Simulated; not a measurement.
# In2O3: a point defect seen from the nuclei (Cl on an O site), part 2 of 2

How do the nuclei near a point defect see it? The defect is Cl on an O site in In2O3 (cell charge 0), first unrelaxed. The cell is a supercell built from a COD entry. Planned: a relaxation, then a check of algorithm with beta.

DFT, PBE, plane-wave PAW, default files, scalar-relativistic, as far as a step names no other. The steps go on from the part before.

## 3. A check on settings: scf.mixing.algorithm = broyden, scf.mixing.beta = 0.1

Input file input.yaml:

```yaml
crystal:
  lattice:
    - [-5.487, -3.167920927, 4.8366666667]
    - [5.487, -3.167920927, 4.8366666667]
    - [0.0, 6.335841854, 4.8366666667]
  atoms:
    - { symbol: In, position: [0.355859612, 0.3577196888, 0.364626171] }
    - { symbol: In, position: [0.8680521008, 0.8585853859, 0.3432960386] }
    - { symbol: In, position: [0.8747788141, 0.3596869112, 0.8653858781] }
    - { symbol: In, position: [0.3573218718, 0.8589658012, 0.8592807741] }
    - { symbol: In, position: [0.1414965798, 0.131984186, 0.157328593] }
    - { symbol: In, position: [0.6423430621, 0.6442088678, 0.1359743753] }
    - { symbol: In, position: [0.6403731965, 0.1253188562, 0.635232732] }
    - { symbol: In, position: [0.1410685096, 0.642725405, 0.6413033] }
    - { symbol: In, position: [0.6582082018, 0.6858237298, 0.6279336805] }
    - { symbol: In, position: [0.1317996493, 0.1328693596, 0.6332542655] }
    - { symbol: In, position: [0.1471223371, 0.6370714464, 0.1443258591] }
    - { symbol: In, position: [0.6385095967, 0.1449347517, 0.1404101368] }
    - { symbol: In, position: [0.8671679745, 0.8682563423, 0.8673401651] }
    - { symbol: In, position: [0.314203831, 0.3418228184, 0.8726556813] }
    - { symbol: In, position: [0.3629864637, 0.8529111574, 0.3562596999] }
    - { symbol: In, position: [0.8551440707, 0.361561937, 0.3601889647] }
    - { symbol: Cl, position: [0.5812647991, 0.4188097601, 0.7503819346], spin: 1.0 }
    - { symbol: O, position: [0.1071098036, 0.8929291396, 0.7502925394] }
    - { symbol: O, position: [0.1012791052, 0.3937349958, 0.2507482095] }
    - { symbol: O, position: [0.6063169077, 0.8988050456, 0.2498530648] }
    - { symbol: O, position: [0.7530821296, 0.6077450575, 0.3932524656] }
    - { symbol: O, position: [0.2546805307, 0.0971129273, 0.4001244314] }
    - { symbol: O, position: [0.2446896329, 0.5974472921, 0.8978813674] }
    - { symbol: O, position: [0.7450260219, 0.1095180171, 0.893718241] }
    - { symbol: O, position: [0.4025902919, 0.7553213982, 0.6027029835] }
    - { symbol: O, position: [0.8905391963, 0.2550506507, 0.6068894568] }
    - { symbol: O, position: [0.9029315616, 0.7454035366, 0.1004802038] }
    - { symbol: O, position: [0.3923239879, 0.2469864177, 0.1073355874] }
    - { symbol: O, position: [0.4020759157, 0.5979773338, 0.2502849315] }
    - { symbol: O, position: [0.8935993062, 0.1064720669, 0.2503139521] }
    - { symbol: O, position: [0.8968398566, 0.6045782602, 0.7533705638] }
    - { symbol: O, position: [0.3954768584, 0.1032021689, 0.7472051] }
    - { symbol: O, position: [0.2340544086, 0.3920284922, 0.6066877858] }
    - { symbol: O, position: [0.7859094017, 0.9090607863, 0.5950738529] }
    - { symbol: O, position: [0.7491857435, 0.3994413652, 0.1009007454] }
    - { symbol: O, position: [0.2520548227, 0.8923461771, 0.1039804049] }
    - { symbol: O, position: [0.6006383572, 0.250921978, 0.3997179448] }
    - { symbol: O, position: [0.1076972011, 0.7480145043, 0.3966005349] }
    - { symbol: O, position: [0.0909986627, 0.2140961178, 0.9055544071] }
    - { symbol: O, position: [0.6080161364, 0.7659929542, 0.893917713] }
magnetization:
  spin_polarized: true
kpoints:
  mp_grid: { grid: [3, 3, 3] }
scf:
  occupations: { method: fermi_dirac, width: 0.01 }
  mixing: { algorithm: broyden, beta: 0.1 }
hamiltonian:
  xc: pbe
  pseudopotentials: { kind: paw }
output:
  forces: true
  stress: true
  populations: true
  efg:
    quadrupole_moments_barn: { In: 0.772, Cl: -0.08112, O: -0.02558 }
    contact_densities: true
```

Launch:

```sh
> dft run input.yaml --threads 4 --pin off --max-ram 10240MiB --backend cpu --events-out ev --progress --plain --runs-dir out
```

Standard output:

```text
Warning: RAYON_NUM_THREADS=4 ignored (pool sized by the plan → 4); use --threads N
In: output.efg is read without spin–orbit coupling, which moves field gradients at and beside such atoms by some per cent and up to a factor of two; PAW files take it under magnetization.noncollinear and magnetization.spin_orbit
Engine: dft, aarch64-unknown-linux-gnu
Pseudopotentials: kind: paw
Pseudopotential: In, paw, valence charge 13, recommended cutoff 420 eV (normal), In.paw
Pseudopotential: Cl, paw, valence charge 7, recommended cutoff 420 eV (normal), Cl.paw
Pseudopotential: O, paw, valence charge 6, recommended cutoff 420 eV (normal), O.paw
Functional definition: PBE
  parameter kappa = 0.804
  parameter beta = 0.06672455060314922
  exchange = pbe_x(kappa = kappa, mu = beta*pi^2/3)
  correlation = pbe_c(beta = beta)
Crystal: 40 atoms, lattice volume = 504.437 Å³
Basis set: ecut = 420 eV, 9899 PW (Γ), exchange–correlation on 108×108×108 points (8 copies of the dense FFT grid, shifted against one another)
Bands: 217, of which v1, the nominal top of the filled ones, is band 177 counted from 1 (176 counted from 0)
Symmetry: 1 space group operations
Space group: P1 (ITA 1), of the structure as read, at distance tolerance 8.0e-5 Å
Magnetic group: BNS 1.1 (UNI 1), of the structure as read, at distance tolerance 8.0e-5 Å
k-points: 14 of 27 (time reversal used)
Non-local potential: In, projectors of the file, l = 0: 2, l = 1: 2, l = 2: 2, l = 3: 2
Non-local potential: Cl, projectors of the file, l = 0: 2, l = 1: 2, l = 2: 2
Non-local potential: O, projectors of the file, l = 0: 2, l = 1: 2, l = 2: 1
PAW form: soft (Blöchl's): semilocal exchange-correlation on the pseudo side does not see the compensation charge
PAW one-centre angular grid: In, 590 points (default); XC on 64 Gauss nodes
PAW one-centre angular grid: Cl, 110 points (default); XC on 64 Gauss nodes
PAW one-centre angular grid: O, 110 points (default); XC on 64 Gauss nodes
Initial density: superposition of atomic densities (chi_scale 0.1, normalization cell, long waves kept (reshape's long-wave potential 0.04 eV rms))
Starting moments: Σ|m| = 1 μB on 1 of 40 sites
Initial wavefunctions: pseudopotential atomic-orbital guess
Functional: x = pbe(κ = 0.804, μ = 0.2195149727645171), c = pbe(β = 0.06672455060314922)
SCF iter   1: F=—  HF=-103701.378500 eV  |F-HF|=—  |Δ(HF+E_count)|=         —  Δρ=3.74e-2 (↑3.74e-2 ↓3.61e-2)  dr2=2.05e1  dr2_m=2.22e-1  M=0.026 μB ∫|m|=0.165 μB  β_m=0.10  ethr=3.10e-3  ⟨swp⟩=6.0  Hψ=22805  notcnv=0  defer=50
preconditioner: auto → Resta (q_TF=auto, 2.571 Å⁻¹)  ε∞=4.4  [insulator: Δε(μ)=0.092 eV  Ē_g=16.933 eV  σ=0.010 eV  W_gap=0.85  n_scr=152 (ndim 8)  ℏωp=31.1 eV  f_vac=0.000  D(μ)=3.26/eV (n_scr^D=6)  ε∞_Penn≈4.4]
spin=Collinear: Resta preconditioning applied to the charge; magnetization (m = ρ↑ − ρ↓) channel mixes plain (no charge-response kernel on spin).
SCF iter   2: F=—  HF=-103700.154919 eV  |F-HF|=—  |Δ(HF+E_count)|=    1.22e0  Δρ=3.32e-2 (↑3.32e-2 ↓3.21e-2)  dr2=1.60e1  dr2_m=1.85e-1  M=0.024 μB ∫|m|=0.148 μB  β_m=0.10  ethr=3.10e-3  ⟨swp⟩=1.0  Hψ=7000  notcnv=0  defer=87  κ⁻¹=1.0e0(r=1)
SCF iter   3: F=—  HF=-103696.014778 eV  |F-HF|=—  |Δ(HF+E_count)|=    4.14e0  Δρ=1.33e-2 (↑1.26e-2 ↓1.33e-2)  dr2=1.44e0  dr2_m=1.54e-1  M=0.019 μB ∫|m|=0.114 μB  β_m=0.10  ethr=3.10e-3  ⟨swp⟩=3.8  Hψ=10743  notcnv=0  defer=87  κ⁻¹=1.0e-4(r=2)
[... 10 lines left out ...]
spin-set hold released at iteration 12 (site moments contracting): the magnetisation degrees of freedom join the quasi-Newton model from the next iteration; the mixer history was flushed
[... 7 lines left out ...]
SCF iter  20: F=—  HF=-103695.859402 eV  |F-HF|=—  |Δ(HF+E_count)|=   3.99e-8  Δρ=6.51e-7 (↑5.72e-7 ↓6.51e-7)  dr2=4.29e-9  dr2_m=9.96e-10  M=-0.000 μB ∫|m|=0.000 μB  β_m=0.12  ethr=6.60e-12  ⟨swp⟩=3.0  Hψ=15671  notcnv=0  κ⁻¹=6.0e-10(r=8)
[... 75 lines left out ...]
  atom  22  O  V_zz =    -3.519704   η = 0.8842   by run symmetry: allowed   C_q = +2.1770 MHz
            electrostatic potential = -628.041019 V   contact ρ = 2158.426743 e/Å³   contact ρ_s (e/Å³): all electrons +0.000000, valence +0.000000
  atom  23  O  V_zz =    -5.312779   η = 0.2062   by run symmetry: allowed   C_q = +3.2861 MHz
            electrostatic potential = -628.131330 V   contact ρ = 2158.545754 e/Å³   contact ρ_s (e/Å³): all electrons +0.000004, valence +0.000005
  atom  24  O  V_zz =    -4.132745   η = 0.5949   by run symmetry: allowed   C_q = +2.5562 MHz
            electrostatic potential = -628.135171 V   contact ρ = 2158.629194 e/Å³   contact ρ_s (e/Å³): all electrons +0.000004, valence +0.000005
  atom  25  O  V_zz =    -5.312776   η = 0.2065   by run symmetry: allowed   C_q = +3.2861 MHz
            electrostatic potential = -628.131005 V   contact ρ = 2158.545768 e/Å³   contact ρ_s (e/Å³): all electrons +0.000004, valence +0.000005
  atom  26  O  V_zz =    -4.132605   η = 0.5946   by run symmetry: allowed   C_q = +2.5561 MHz
            electrostatic potential = -628.135024 V   contact ρ = 2158.629814 e/Å³   contact ρ_s (e/Å³): all electrons +0.000004, valence +0.000005
  atom  27  O  V_zz =    -3.520363   η = 0.8839   by run symmetry: allowed   C_q = +2.1774 MHz
            electrostatic potential = -628.041221 V   contact ρ = 2158.426445 e/Å³   contact ρ_s (e/Å³): all electrons +0.000000, valence +0.000000
  atom  28  O  V_zz =    -4.701516   η = 0.9330   by run symmetry: allowed   C_q = +2.9080 MHz
            electrostatic potential = -628.140262 V   contact ρ = 2158.414292 e/Å³   contact ρ_s (e/Å³): all electrons +0.000004, valence +0.000004
  atom  29  O  V_zz =    -4.129004   η = 0.9628   by run symmetry: allowed   C_q = +2.5539 MHz
            electrostatic potential = -628.124285 V   contact ρ = 2158.520485 e/Å³   contact ρ_s (e/Å³): all electrons -0.000001, valence -0.000001
  atom  30  O  V_zz =    -4.462794   η = 0.0048   by run symmetry: allowed   C_q = +2.7603 MHz
            electrostatic potential = -628.107803 V   contact ρ = 2158.485217 e/Å³   contact ρ_s (e/Å³): all electrons -0.000001, valence -0.000001
  atom  31  O  V_zz =    -4.689712   η = 0.6123   by run symmetry: allowed   C_q = +2.9007 MHz
            electrostatic potential = -628.149363 V   contact ρ = 2158.632028 e/Å³   contact ρ_s (e/Å³): all electrons +0.000006, valence +0.000007
  atom  32  O  V_zz =    -4.690706   η = 0.6123   by run symmetry: allowed   C_q = +2.9013 MHz
            electrostatic potential = -628.149297 V   contact ρ = 2158.631672 e/Å³   contact ρ_s (e/Å³): all electrons +0.000007, valence +0.000007
  atom  33  O  V_zz =    -5.796611   η = 0.2089   by run symmetry: allowed   C_q = +3.5853 MHz
            electrostatic potential = -628.111465 V   contact ρ = 2158.590396 e/Å³   contact ρ_s (e/Å³): all electrons +0.000003, valence +0.000004
  atom  34  O  V_zz =    +2.935341   η = 0.8397   by run symmetry: allowed   C_q = -1.8156 MHz
            electrostatic potential = -627.813730 V   contact ρ = 2158.680212 e/Å³   contact ρ_s (e/Å³): all electrons -0.000003, valence -0.000003
  atom  35  O  V_zz =    -4.435970   η = 0.5418   by run symmetry: allowed   C_q = +2.7437 MHz
            electrostatic potential = -628.092688 V   contact ρ = 2158.519621 e/Å³   contact ρ_s (e/Å³): all electrons +0.000003, valence +0.000004
  atom  36  O  V_zz =    -4.180237   η = 0.8119   by run symmetry: allowed   C_q = +2.5856 MHz
            electrostatic potential = -628.145713 V   contact ρ = 2158.439800 e/Å³   contact ρ_s (e/Å³): all electrons -0.000000, valence -0.000000
  atom  37  O  V_zz =    -4.437401   η = 0.5413   by run symmetry: allowed   C_q = +2.7446 MHz
            electrostatic potential = -628.092612 V   contact ρ = 2158.519852 e/Å³   contact ρ_s (e/Å³): all electrons +0.000003, valence +0.000004
  atom  38  O  V_zz =    -4.179508   η = 0.8111   by run symmetry: allowed   C_q = +2.5851 MHz
            electrostatic potential = -628.145615 V   contact ρ = 2158.440122 e/Å³   contact ρ_s (e/Å³): all electrons -0.000000, valence -0.000000
  atom  39  O  V_zz =    +2.935520   η = 0.8388   by run symmetry: allowed   C_q = -1.8157 MHz
            electrostatic potential = -627.813587 V   contact ρ = 2158.681025 e/Å³   contact ρ_s (e/Å³): all electrons -0.000003, valence -0.000003
  atom  40  O  V_zz =    -5.798545   η = 0.2095   by run symmetry: allowed   C_q = +3.5865 MHz
            electrostatic potential = -628.111789 V   contact ρ = 2158.589857 e/Å³   contact ρ_s (e/Å³): all electrons +0.000003, valence +0.000004
--- Band table (eV; the first three rows and the last of 28) ---
[... 4 lines left out ...]
--- Löwdin populations: 40 sites ---
  site symbol       q [e]    m [muB]
[... 40 lines left out ...]
  spilling = 0.003077 (of n_electrons = 353.000000)
```

Run time: 7 min. Hardware: 4 threads of Arm Neoverse V2, shared host; peak memory 3.6 GiB.

The run ends with no gap over 0.1 eV on the mesh, largest force 0.006 eV/Å, pressure 13.9 GPa.

Against step 2 (V_zz in 10²¹ V/m²; 13 of 22 rows, with the four largest changes of size):

```csv
site,atoms,"V_zz, PBE relaxed","V_zz, new settings","η, PBE relaxed","η, new settings"
Cl,17,6.61,6.61,0.80,0.80
In9,"9, 14",5.72,5.72,0.86,0.86
In3,"3, 7",11.06,11.06,0.38,0.38
O24,"24, 26",-4.13,-4.13,0.59,0.59
O31,"31, 32",-4.69,-4.69,0.61,0.61
O33,"33, 40",-5.80,-5.80,0.21,0.21
O35,"35, 37",-4.44,-4.44,0.54,0.54
O23,"23, 25",-5.31,-5.31,0.21,0.21
O21,"21, 28",-4.70,-4.70,0.93,0.93
In1,"1, 6",5.80,5.80,0.09,0.09
In12,"12, 16",4.92,4.92,0.04,0.04
In10,"10, 13",9.72,9.72,0.08,0.08
O22,"22, 27",-3.52,-3.52,0.88,0.88
```

The sizes of the gradients above 0.15 moved by less than 0.1 % at any site. The free energy stayed within 0.1 meV/atom.

## 4. Spectra that follow from step 2

¹⁷O (I = 5/2, Q = -25.58 mb) at 7.05 T, Larmor frequency 40.7 MHz. Second-order quadrupolar shifts of the central transition; chemical shifts are not computed, so all sites share one zero.

```
site  count  C_Q (MHz)     η  ν_Q (MHz)  δ_QIS (ppm)
 O24      2       2.56  0.59      0.383        -26.4
 O31      2       2.90  0.61      0.435        -34.3
 O33      2       3.59  0.21      0.538        -47.2
 O35      2       2.74  0.54      0.412        -29.9
 O23      2       3.29  0.21      0.493        -39.7
 O21      2       2.91  0.93      0.436        -39.5
```

¹⁷O central transition, under fast magic-angle spinning:

(kHz, intensity): (-5.0, 0), (-4.8, 1), (-4.5, 1), (-4.3, 1), (-4.1, 2), (-3.8, 3), (-3.6, 4), (-3.4, 8), (-3.2, 15), (-2.9, 21), (-2.7, 33), (-2.5, 41), (-2.2, 49), (-2.0, 58), (-1.8, 82), (-1.6, 92), (-1.3, 95), (-1.1, 99), (-0.9, 100), (-0.7, 77), (-0.4, 55), (-0.2, 34), (0.0, 8), (0.3, 0)

## 5. Summary of results

This closing draws on all 2 parts.

| quantity | value |
| --- | --- |
| state (step 2) | no gap over 0.1 eV on the mesh, largest force 0.006 eV/Å, pressure 13.9 GPa |
| V_zz by site, step 2 (10²¹ V/m²) | Cl 6.61, In9 5.72, In3 11.06, O24 -4.13, O31 -4.69, O33 -5.80, O35 -4.44, O23 -5.31, … |
| largest C_Q in size, step 2 | 206 MHz, ¹¹⁵In at In3 |
| step 3 (scf.mixing.algorithm = broyden, scf.mixing.beta = 0.1) against step 2 | less than 0.1 % at any site |

In words: Site In3 (5 O at 2.06–2.29 Å, 1 Cl at 2.57 Å) carries the largest gradient. The cell ends without a spin moment. With states at the Fermi level, this mesh doesn't settle the gradients near the defect. At 7.05 T the ¹⁷O line of the largest coupling listed spans about 4.3 kHz under magic-angle spinning and 12 kHz static, from the quadrupolar part alone (no shift anisotropy). The defect repeats with the cell of 40 atoms, so it feels its images: sites between two images don't show the values beside a lone defect, and zeros or small values of η there can come from the images' arrangement. In and O carry a gradient in the pure host already, so the values there aren't the defect's effect alone. The centre was started off its lattice site, so that it could distort. The defect cell has no gap above 0.1 eV on its mesh, so the values hang on the smearing and the k-mesh. The cell keeps the host's lattice, where the PBE pressure is 14 GPa. The start moments die out, and the run ends without spin. The program warns that gradients near heavy atoms lack spin–orbit coupling.
